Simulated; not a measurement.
# Calculated 33S NMR of the central transition for Mg₂SiS₄

Cell: a Materials Project structure (computed, not necessarily an observed phase), taken as it stands.

```cif
data_Mg2SiS4
_symmetry_space_group_name_H-M 'Pnma'
_symmetry_Int_Tables_number 62
_cell_length_a 12.7074
_cell_length_b 7.4328
_cell_length_c 5.9278
_cell_angle_alpha 90.000
_cell_angle_beta 90.000
_cell_angle_gamma 90.000
loop_
_atom_site_label
_atom_site_type_symbol
_atom_site_symmetry_multiplicity
_atom_site_Wyckoff_symbol
_atom_site_fract_x
_atom_site_fract_y
_atom_site_fract_z
Mg1 Mg 4 a 0.0000 0.5000 0.0000
Mg5 Mg 4 c 0.7685 0.7500 0.4922
Si Si 4 c 0.5894 0.7500 0.9061
S13 S 4 c 0.5923 0.7500 0.2608
S17 S 4 c 0.4349 0.7500 0.7616
S21 S 8 d 0.6661 0.5244 0.7537
```

One atom of each set is listed.

The numbers come from a DFT calculation (r2SCAN, plane waves and PAW, scalar-relativistic, 500 eV cutoff, Γ-centred 3×4×5 k-points, Fermi–Dirac smearing 0.02 eV).

33S has I = 3/2 and Q = -69.40 mb (Pyykkö 2018); at 18.8 T its Larmor frequency is ν₀ = 61.5 MHz. Only the quadrupole interaction is simulated: positions count from each site's isotropic chemical shift, and shift anisotropy, dipolar and J coupling are left out.

Simulated pattern of one S site (static powder, Gaussian broadening 50 kHz):

```csv
offset (kHz),height
-700.9,0
-672.6,3
-644.2,20
-615.9,45
-587.5,57
-559.1,61
-530.8,66
-502.4,74
-474.1,86
-445.7,100
-417.4,93
-389.0,77
-360.7,68
-332.3,63
-304.0,59
-275.6,56
-247.3,54
-218.9,52
-190.6,51
-162.2,50
-133.8,50
-105.5,49
-77.1,49
-48.8,49
-20.4,48
7.9,43
36.3,40
64.6,40
93.0,42
121.3,45
149.7,49
178.0,54
206.4,63
234.7,80
263.1,95
291.4,81
319.8,53
348.2,22
376.5,3
404.9,0
```

Problem. Which |C_Q| and η does the pattern imply?

Solution. The pattern spans 978 kHz before broadening and its centre of gravity is at -163 kHz, which fixes P_Q; the places of the horns and steps fix η. That gives P_Q = 20.0 MHz, |C_Q| = 19.9 MHz and η = 0.18, the values that the calculation gives site S13 (1 Si at 2.10 Å, 3 Mg at 2.62–2.63 Å). The other sites have |C_Q| = 17.6, 17.5 MHz. The sign of C_Q can't be read from the pattern.

At S13 V_zz points along its shortest bond, to Si (within 1°).

With ν_Q/ν₀ up to 0.16, terms beyond second order are no longer negligible.

The run took 4.2 min of wall time (4.2 min of CPU time) and 2.3 GiB at its peak, on 1 thread of Intel Xeon Platinum 8259CL CPU @ 2.50GHz (Skylake/Cascade Lake) (x86_64; 4 cores open to the job, memory cap 2.5 GiB, no GPU), a shared host with a load of 0.7 a core.
